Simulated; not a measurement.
# BaAs2Pd2 (P4/mmm): equation of state with a fit, by script

Where is the equilibrium volume of BaAs2Pd2 (P4/mmm), and how stiff is it? The task is an equation of state with a fit, for BaAs2Pd2 (P4/mmm).

Program: an electronic-structure code through its Python package. Level of theory: DFT PBEsol, plane waves, PAW. These are calculated values, not measurements.

## (1) Starting point

Symmetry: P4/mmm, No. 123, tetragonal system. The conventional cell has a = 4.376 Å, b = 4.376 Å, c = 5.785 Å, α = 90.00°, β = 90.00°, γ = 90.00°. Around Ba (site symmetry 4/mmm) lie 8 As at 3.48 Å and 8 Pd at 3.63 Å. Around As (site symmetry 4mm) lie 4 Pd at 2.55 Å and 1 As at 2.60 Å and 4 Ba at 3.48 Å. Pd (site symmetry mmm) is surrounded by 4 As at 2.55 Å.

The script holds or builds the structure itself.

## (2) The code

eos_baas2pd2.py

```python
# -*- coding: utf-8 -*-
"""Bulk modulus of BaAs2Pd2 from an E(V) curve."""

import warnings

import dft as az
import numpy as np
from pymatgen.analysis.eos import EOS

config = {
    "xc": "PBEsol",
    "sigma": 0.05,
    "kmesh": (6, 6, 5),
}

VECTORS = np.array([
    [4.376142, 0.0, 0.0],
    [0.0, 4.376142, 0.0],
    [0.0, 0.0, 5.785476],
])
SITES = [
    ("Ba", [0.0, 0.0, 0.0]),
    ("As", [0.5, 0.5, 0.724707]),
    ("As", [0.5, 0.5, 0.275293]),
    ("Pd", [0.5, 0.0, 0.5]),
    ("Pd", [0.0, 0.5, 0.5]),
]


def build(cell):
    crystal = az.Crystal(lattice=az.Lattice.of(cell))
    for symbol, position in SITES:
        crystal = crystal.atom(symbol, position)
    return crystal


def main():
    warnings.simplefilter("ignore", az.DeckWarning)

    # uniform scaling of the cell
    volumes, energies = [], []
    for scale in np.linspace(0.92, 1.08, 7):
        cell = VECTORS * scale ** (1 / 3)
        calc = (
            build(cell).calculation()
            .functional(config["xc"])
            .basis(38 * az.Ry)
            .occupations(az.OccupationsMethod.FERMI_DIRAC, width=config["sigma"])
            .kpoints(*config["kmesh"])
        )
        data = calc.run(threads=1).report
        volumes.append(abs(np.linalg.det(cell)) / len(SITES))
        energies.append(data["free_energy_ev"] / len(SITES))
        print(f"V = {volumes[-1]:8.4f} A^3/atom  F = {energies[-1]:.5f} eV/atom")

    for form in ["birch_murnaghan"]:
        fit = EOS(eos_name=form).fit(volumes, energies)
        print(f"{form:18s} V0 {fit.v0:8.4f} A^3/atom  B0 {fit.b0_GPa:7.1f} GPa  B1 {fit.b1:5.2f}")


if __name__ == "__main__":
    main()
```

## (3) The calls as engine input

The package turns the script's settings into the engine's input (first run):

```yaml
crystal:
  lattice:
    - [4.256186811147037, 0.0, 0.0]
    - [0.0, 4.256186811147037, 0.0]
    - [0.0, 0.0, 5.626889311957362]
  atoms:
    - { symbol: Ba, position: [0.0, 0.0, 0.0] }
    - { symbol: As, position: [0.5, 0.5, 0.724707] }
    - { symbol: As, position: [0.5, 0.5, 0.275293] }
    - { symbol: Pd, position: [0.5, 0.0, 0.5] }
    - { symbol: Pd, position: [0.0, 0.5, 0.5] }
basis:
  ecutwfc: 517.016338673772
kpoints:
  mp_grid:
    grid: [6, 6, 5]
hamiltonian:
  xc: pbesol
scf:
  occupations:
    method: fermi_dirac
    width: 0.05
```

## (4) Launch

On the command line:

```bash
$ python eos_baas2pd2.py
```

Log:

```text
V =  20.3864 A^3/atom  F = -5861.14657 eV/atom
V =  20.9773 A^3/atom  F = -5861.16497 eV/atom
V =  21.5682 A^3/atom  F = -5861.17204 eV/atom
V =  22.1591 A^3/atom  F = -5861.16943 eV/atom
V =  22.7500 A^3/atom  F = -5861.15855 eV/atom
V =  23.3409 A^3/atom  F = -5861.14060 eV/atom
V =  23.9318 A^3/atom  F = -5861.11666 eV/atom
birch_murnaghan    V0  21.6907 A^3/atom  B0    93.0 GPa  B1  4.80
```

Run time: 76 s. Hardware: 1 thread of Arm Neoverse V1, shared host; peak memory 0.64 GiB.

## (5) Inputs of later runs

The engine's inputs for some of the other runs:

Run 2, against run 1:

```diff
@@ -3,3 +3,3 @@
-    - [4.256186811147037, 0.0, 0.0]
-    - [0.0, 4.256186811147037, 0.0]
-    - [0.0, 0.0, 5.626889311957362]
+    - [4.29691834643655, 0.0, 0.0]
+    - [0.0, 4.29691834643655, 0.0]
+    - [0.0, 0.0, 5.6807384146283075]
```

Run 3, against run 1:

```diff
@@ -3,3 +3,3 @@
-    - [4.256186811147037, 0.0, 0.0]
-    - [0.0, 4.256186811147037, 0.0]
-    - [0.0, 0.0, 5.626889311957362]
+    - [4.3368919753628195, 0.0, 0.0]
+    - [0.0, 4.3368919753628195, 0.0]
+    - [0.0, 0.0, 5.733585527630088]
```

Run 7, against run 1:

```diff
@@ -3,3 +3,3 @@
-    - [4.256186811147037, 0.0, 0.0]
-    - [0.0, 4.256186811147037, 0.0]
-    - [0.0, 0.0, 5.626889311957362]
+    - [4.489858535544992, 0.0, 0.0]
+    - [0.0, 4.489858535544992, 0.0]
+    - [0.0, 0.0, 5.935814880045186]
```

## (6) The engine's runs

The 7 runs, in the order started:

| run | volume (Å³/atom) | energy from run 3 (meV/atom) | SCF cycles | CPU time (s) |
| --- | --- | --- | --- | --- |
| 1 | 20.386 | 25.47 | 7 | 9.2 |
| 2 | 20.977 | 7.07 | 7 | 8.9 |
| 3 | 21.568 | 0.00 | 7 | 10 |
| 4 | 22.159 | 2.61 | 7 | 10 |
| 5 | 22.750 | 13.49 | 8 | 11 |
| 6 | 23.341 | 31.44 | 8 | 11 |
| 7 | 23.932 | 55.38 | 8 | 11 |

Energies are free energies F = E - TS of the smeared occupations. 

## (7) Results

| quantity | value |
| --- | --- |
| runs compared | 7 |
| range of energy | 55.38 meV/atom |
| lowest point, volume (Å³/atom) | 21.568 |
| equilibrium volume (fit) | 21.69 Å³/atom |
| bulk modulus (fit) | 93 GPa |

What this shows: A third-order Birch-Murnaghan fit through the 7 points has its minimum at 21.69 Å³ an atom, 2.1 % below the typed cell, with a bulk modulus of 93 GPa and dB/dP = 4.8. From that minimum the energy rises by 25.7 meV an atom on the compressed side and 55.6 meV on the expanded side. Notes:
- No spin polarisation was allowed.
- Shape and fractional positions are held along the curve, so the bulk modulus is an upper value where they are free to relax.
- For a metal this k-point mesh is coarse: on a finer one energies can move by several to tens of meV an atom and pressures by half a GPa or more, differences at one mesh by less.
- This cell is a computed structure, which may not be the phase found in nature.
